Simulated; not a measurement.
A plane-wave DFT run (scalar-relativistic PAW potentials unless the input names others): input and command.

```yaml
crystal:
  lattice:
    - [4.762593, 0.0, 0.0]
    - [0.0, 4.9213461, 0.0]
    - [0.0, 0.0, 2.49436107]
  atoms:
    - { symbol: Ag, position: [0.5, 0.5, 0.0], spin: 0.5 }
    - { symbol: Cl, position: [0.5, 0.5, 0.5], spin: 0.5 }
basis:
  ecutwfc: 420
kpoints:
  mp_grid: { grid: [1, 1, 13] }
hamiltonian:
  xc: pbe
scf:
  occupations: { method: gaussian, width: 0.05 }
  max_iter: 50
output:
  forces: true
  eigenvalues: true
  stress: true
magnetization:
  spin_polarized: true
```

```bash
dft run input.yaml --threads 2 --pin off --max-ram 5120MiB --backend cpu --events-out ev --progress --plain --runs-dir out
```

Abridged log:
```
Basis set: ecut = 420 eV, 1135 PW (Γ), exchange–correlation on 64×72×36 points (8 copies of the dense FFT grid, shifted against one another)
Bands: 18, of which v1, the nominal top of the filled ones, is band 13 counted from 1 (12 counted from 0)
Symmetry: 8 space group operations
k-points: 7 of 13
SCF iter   1: F=—  HF=-8576.451767 eV  |F-HF|=—  |Δ(HF+E_count)|=         —  Δρ=4.76e-2 (↑4.76e-2 ↓4.47e-2) dr2=2.91e0  dr2_m=3.41e-1  M=0.000 μB ∫|m|=0.061 μB  β_m=0.30  ethr=3.10e-3  ⟨swp⟩=7.4  Hψ=1670  notcnv=0
SCF iter   2: F=—  HF=-8576.432163 eV  |F-HF|=—  |Δ(HF+E_count)|=   1.96e-2  Δρ=3.23e-2 (↑2.83e-2 ↓3.23e-2) dr2=9.14e-1  dr2_m=1.72e-1  M=0.000 μB ∫|m|=0.045 μB  β_m=0.30  ethr=3.10e-3  ⟨swp⟩=2.8  Hψ=567  notcnv=0  defer=14
SCF iter   3: F=—  HF=-8576.725242 eV  |F-HF|=—  |Δ(HF+E_count)|=   2.93e-1  Δρ=1.73e-2 (↑1.19e-2 ↓1.73e-2) dr2=6.08e-2  dr2_m=8.57e-2  M=0.000 μB ∫|m|=0.033 μB  β_m=0.30  ethr=3.10e-3  ⟨swp⟩=3.1  Hψ=451  notcnv=0  defer=14
SCF iter   4: F=—  HF=-8576.826419 eV  |F-HF|=—  |Δ(HF+E_count)|=   1.01e-1  Δρ=9.22e-3 (↑9.02e-3 ↓9.22e-3) dr2=1.87e-3  dr2_m=4.30e-2  M=0.000 μB ∫|m|=0.024 μB  β_m=0.30  ethr=2.34e-4  ⟨swp⟩=3.0  Hψ=539  notcnv=0  defer=14
SCF iter   5: F=—  HF=-8576.844567 eV  |F-HF|=—  |Δ(HF+E_count)|=   1.81e-2  Δρ=6.50e-3 (↑6.38e-3 ↓6.50e-3) dr2=7.84e-4  dr2_m=2.17e-2  M=0.000 μB ∫|m|=0.018 μB  β_m=0.30  ethr=7.19e-6  ⟨swp⟩=2.0  Hψ=419  notcnv=0  defer=14
SCF iter   6: F=—  HF=-8576.852828 eV  |F-HF|=—  |Δ(HF+E_count)|=   8.26e-3  Δρ=4.53e-3 (↑4.53e-3 ↓4.52e-3) dr2=1.05e-4  dr2_m=1.09e-2  M=0.000 μB ∫|m|=0.014 μB  β_m=0.30  ethr=3.01e-6  ⟨swp⟩=2.0  Hψ=420  notcnv=0  defer=14
SCF iter   7: F=—  HF=-8576.854649 eV  |F-HF|=—  |Δ(HF+E_count)|=   1.82e-3  Δρ=3.22e-3 (↑3.19e-3 ↓3.22e-3) dr2=3.12e-6  dr2_m=5.50e-3  M=0.000 μB ∫|m|=0.010 μB  β_m=0.30  ethr=4.02e-7  ⟨swp⟩=2.0  Hψ=420  notcnv=0  defer=14
Mixer restart at iter 7: flushing history
spin-set hold released at iteration 7 (site moments contracting): the magnetisation degrees of freedom join the quasi-Newton model from the next iteration; the mixer history was flushed
SCF iter   8: F=—  HF=-8576.855444 eV  |F-HF|=—  |Δ(HF+E_count)|=   7.95e-4  Δρ=2.28e-3 (↑2.27e-3 ↓2.28e-3) dr2=1.31e-6  dr2_m=2.78e-3  M=0.000 μB ∫|m|=0.008 μB  β_m=0.65  ethr=1.20e-8  ⟨swp⟩=2.7  Hψ=415  notcnv=0  defer=14
SCF iter   9: F=—  HF=-8576.856289 eV  |F-HF|=—  |Δ(HF+E_count)|=   8.46e-4  Δρ=4.90e-5 (↑3.49e-5 ↓4.90e-5) dr2=2.66e-7  dr2_m=9.29e-7  M=0.000 μB ∫|m|=0.001 μB  β_m=0.80  ethr=5.02e-9  ⟨swp⟩=3.4  Hψ=547  notcnv=0  defer=14
SCF iter  10: F=—  HF=-8576.856365 eV  |F-HF|=—  |Δ(HF+E_count)|=   7.51e-5  Δρ=2.27e-5 (↑2.27e-5 ↓9.78e-6) dr2=3.97e-7  dr2_m=1.16e-7  M=0.000 μB ∫|m|=0.000 μB  β_m=0.81  ethr=3.85e-10  ⟨swp⟩=11.7  Hψ=1422  notcnv=0
SCF iter  11: F=—  HF=-8576.856365 eV  |F-HF|=—  |Δ(HF+E_count)|=   1.69e-7  Δρ=1.36e-5 (↑6.81e-6 ↓1.36e-5) dr2=2.97e-7  dr2_m=2.28e-8  M=0.000 μB ∫|m|=0.000 μB  β_m=0.69  ethr=1.02e-9  ⟨swp⟩=2.4  Hψ=407  notcnv=0
SCF iter  12: F=—  HF=-8576.856365 eV  |F-HF|=—  |Δ(HF+E_count)|=   4.02e-8  Δρ=2.12e-6 (↑8.12e-7 ↓2.12e-6) dr2=3.86e-9  dr2_m=5.16e-10  M=0.000 μB ∫|m|=0.000 μB  β_m=0.60  ethr=3.85e-10  ⟨swp⟩=3.8  Hψ=1002  notcnv=0
SCF iter  13: F=—  HF=-8576.856365 eV  |F-HF|=—  |Δ(HF+E_count)|=   1.16e-9  Δρ=5.41e-7 (↑5.26e-7 ↓5.41e-7) dr2=5.59e-11  dr2_m=1.43e-10  M=0.000 μB ∫|m|=0.000 μB  β_m=0.78  ethr=1.48e-11  ⟨swp⟩=3.1  Hψ=635  notcnv=0
SCF iter  14: F=-8576.856365 eV  HF=-8576.856365 eV  |F-HF|=1.56e-10  |Δ(HF+E_count)|=   1.99e-9  Δρ=1.71e-7 (↑1.71e-7 ↓1.35e-7) dr2=1.55e-11  dr2_m=1.14e-11  M=0.000 μB ∫|m|=0.000 μB  ethr=1.00e-12  ⟨swp⟩=2.9  Hψ=486  notcnv=0
SCF 1 converged in 14 iterations: F = -8576.856365 eV  dr2 = 1.55e-11
WARN: the starting moments were not kept: the SCF closed with an absolute magnetisation of 1.2e-5 μB, where they sum to 1 μB in size (2 sites). That is at most 0.1 of that sum. Measured as dr2_m measures the in/out step, that magnetisation stands 9.2e-12 eV from none, at or under the dr2_threshold of 1.0e-7 eV: it is no larger than a step whose dr2_m would equal this threshold. The system may hold no moment; this SCF shows only that its start led to no more than that. To try another start: raise the starting moments (crystal.atoms[].spin, magnetization.per_species, magnetization.initial_magnet ...
SCF converged after 14 iterations
Magnetization: 0.0000 μB (13.0000 up, 13.0000 down)
Absolute magnetization: 0.0000 μB (∫|ρ↑−ρ↓|, with the PAW one-centre terms)
Spin contamination: 0.0000 ħ² per cell (⟨S²⟩ above its minimum at these occupations)
Per-site moments (μB) at R_I (Å): [(-4.49299028e-8, 0.51446197), (1.31756874e-7, 0.51446197)]
Free energy (F): -8576.856365 eV
Harris-Foulkes:  -8576.856365 eV  (|F-HF|=1.56e-10)
Internal energy: -8576.856365 eV  (E = F + TS)
E sigma→0 (E₀):  -8576.856365 eV
Fermi energy:    9.144890 eV
--- Forces (eV/Å), atoms counted from 1 ---
  atom   1  Ag     0.00000000     0.00000000     0.00000000
  atom   2  Cl     0.00000000     0.00000000     0.00000000
--- Stress (GPa, compression-positive) ---
       -0.629265       0.000000       0.000000
        0.000000      -1.027489       0.000000
        0.000000       0.000000    1366.517430
  P = ⅓ Tr σ = 454.9536 GPa (4549.536 kbar)
```

Task: The run was meant for a cell not far from equilibrium. Find the fault.

Result: The fault is a lattice far too small (lattice vectors times 0.529). Setting it back cures it. The run converged all the same, with an energy at zero smearing 46.8 eV/atom above the reference's, pressure 454.95 GPa (averaged over a cell that holds vacuum), largest force 0.000 eV/Å, gap on the mesh 2.37 eV, so convergence alone doesn't show that an input is right. A reference run of the cell with lattice vectors 9.0000 0.0000 0.0000; 0.0000 9.3000 0.0000; 0.0000 0.0000 4.7137 Å and the atoms in their places converged, and the end of its own relaxation has pressure 0.00 GPa (averaged over a cell that holds vacuum), largest force 0.000 eV/Å, gap on the mesh 2.95 eV.

Time: 1.3 s on 2 threads of Arm Neoverse V1 (shared host), peak memory 0.27 GiB.